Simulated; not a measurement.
## RbPH2O4: a ladder of calculations

Cell of run 1: a Materials Project structure (computed, not necessarily an observed phase), atoms as given.

```cif
data_RbPH2O4
_symmetry_space_group_name_H-M 'P2_1/m'
_symmetry_Int_Tables_number 11
_cell_length_a 4.9017
_cell_length_b 6.2169
_cell_length_c 7.5463
_cell_angle_alpha 90.000
_cell_angle_beta 108.141
_cell_angle_gamma 90.000
loop_
_atom_site_label
_atom_site_type_symbol
_atom_site_symmetry_multiplicity
_atom_site_Wyckoff_symbol
_atom_site_fract_x
_atom_site_fract_y
_atom_site_fract_z
Rb Rb 2 e 0.7908 0.7500 0.7428
H3 H 2 e 0.8213 0.2500 0.6188
H5 H 2 b 0.5000 0.0000 0.0000
P P 2 e 0.2963 0.2500 0.7525
O9 O 2 e 0.0053 0.2500 0.5829
O11 O 2 e 0.5377 0.2500 0.6662
O13 O 4 f 0.2907 0.0448 0.8703
```

One atom of each set is listed.

All runs are DFT with the program (plane waves and PAW, scalar-relativistic unless spin–orbit coupling is named, Γ-centred meshes, Fermi–Dirac smearing where given) in this cell.

Run 1: PBE, atoms as given; 420 eV, 5×4×3 k-points, smearing 0.02 eV.
Run 2: r2SCAN, atoms as given; 500 eV, 5×4×3 k-points, smearing 0.02 eV.
Run 3: PBE with spin–orbit coupling, atoms as given; 420 eV, 5×4×3 k-points, smearing 0.02 eV.

**Question.** What does each run give, and what moves the gradients most?

**Answer.** 

```csv
run,Rb V_zz (η),P V_zz (η),O9 V_zz (η),O13 V_zz (η)
1,1.04 (0.49),2.21 (0.95),11.60 (0.83),9.50 (0.61)
2,1.18 (0.39),2.33 (0.99),11.80 (0.83),9.69 (0.60)
3,1.04 (0.49),2.21 (0.95),11.60 (0.83),9.50 (0.61)
```

V_zz in 10²¹ V/m²; 4 of the 7 sets of like atoms are followed. Against run 1, the gradient tensors on these sites move by at most 0.21 in run 2 (O9), 0.00 in run 3. Taken one at a time, the functional (r2SCAN with its higher cutoff) moves the tensors on these sites by up to 0.21 (largest principal value of the change, on O9), spin–orbit coupling by 0.00.

In run 2 the atoms aren't at the calculated equilibrium (largest force 0.73 eV/Å).

Cost: 3 timed runs behind this (inputs of 16 atoms) took 13 to 97 s of wall time each, on one thread of Intel Xeon 6975P-C (Granite Rapids). Launch command: `dft run input.yaml --threads 1 --pin off --max-ram 2560MiB --backend cpu --events-out ev --progress --plain --runs-dir out`. The hosts were shared, and the program was a development build.
